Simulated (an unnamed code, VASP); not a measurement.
**Two plane-wave programs on AlAs**

File INCAR:

```
ALGO = Fast ; EDIFF = 1E-7
ENCUT = 520 ; GGA = PE
ISIF = 2 ; ISMEAR = 0
LASPH = T ; LCHARG = T
LELF = T ; LREAL = F
LVHAR = T ; LWAVE = F
NBANDS = 16 ; NELM = 60
PREC = Accurate ; SIGMA = 0.05
```

Contents of KPOINTS:

```
k-points
0
Gamma
  9 9 4
```

Contents of POSCAR:

```
AlAs
1.0
    3.6822025278      0.0000000000      0.0000000000
   -1.8411012639      3.1888809310      0.0000000000
    0.0000000000      0.0000000000      6.8409172000
Al As
2 2
Direct
    0.3333333333      0.6666666667      0.0006830000
    0.6666666667      0.3333333333      0.5006830000
    0.3333333333      0.6666666667      0.3753170000
    0.6666666667      0.3333333333      0.8753170000
```

Input for the unnamed code:

```yaml
crystal:
  lattice:
    - [3.6822025278, 0.0, 0.0]
    - [-1.8411012639, 3.188880931, 0.0]
    - [0.0, 0.0, 6.8409172]
  atoms:
    - { symbol: Al, position: [0.3333333333, 0.6666666667, 0.000683] }
    - { symbol: Al, position: [0.6666666667, 0.3333333333, 0.500683] }
    - { symbol: As, position: [0.3333333333, 0.6666666667, 0.375317] }
    - { symbol: As, position: [0.6666666667, 0.3333333333, 0.875317] }
basis:
  ecutwfc: 420
kpoints:
  mp_grid: { grid: [9, 9, 4] }
hamiltonian:
  xc: pbe
scf:
  occupations: { method: gaussian, width: 0.05 }
output:
  forces: true
  stress: true
  eigenvalues: true
```

Change from the starting cell: strain -0.080 along x and y, +0.040 along z, atoms carried along.

Alike in both runs: task single point; functional PBE; k mesh 9 × 9 × 4; occupations gaussian, width 0.05 eV; no spin polarisation.

```csv
,VASP,unnamed code
version,VASP 6.6.1,unnamed code
potentials or method,"VASP PAW PBE potentials, release 64 (Al, As)","scalar-relativistic, plane waves, PAW"
plane-wave cutoff (eV),520,420
valence electrons in the cell,16,36
```

|  | VASP | unnamed code | unnamed code less VASP |
| --- | --- | --- | --- |
| gap on the k mesh at the Fermi level (eV) | 1.43 | 1.44 | +0.013 |
| least direct gap on the mesh (eV) | 1.47 | 1.48 | +0.007 |
| pressure (GPa) | 17.0 | 16.6 | -0.35 |
| largest component of the traceless stress (GPa) | 16.34 | 16.21 | -0.131 |
| rms of the force components (eV/Å) | 0.853 | 0.840 | -0.0131 |

Atom by atom the forces differ by 0.013 eV/Å (rms over components). The two sets of potentials don't hold the same shells in valence.

Caveats: so large a pressure means that the cell lies far from this level's equilibrium, or that cutoff or potentials fall short (VASP); an odd mesh through Γ misses points on the zone boundary, where band edges often lie; forces of over 1 eV/Å show positions far from the minimum, so gaps and moduli don't describe the material at rest.
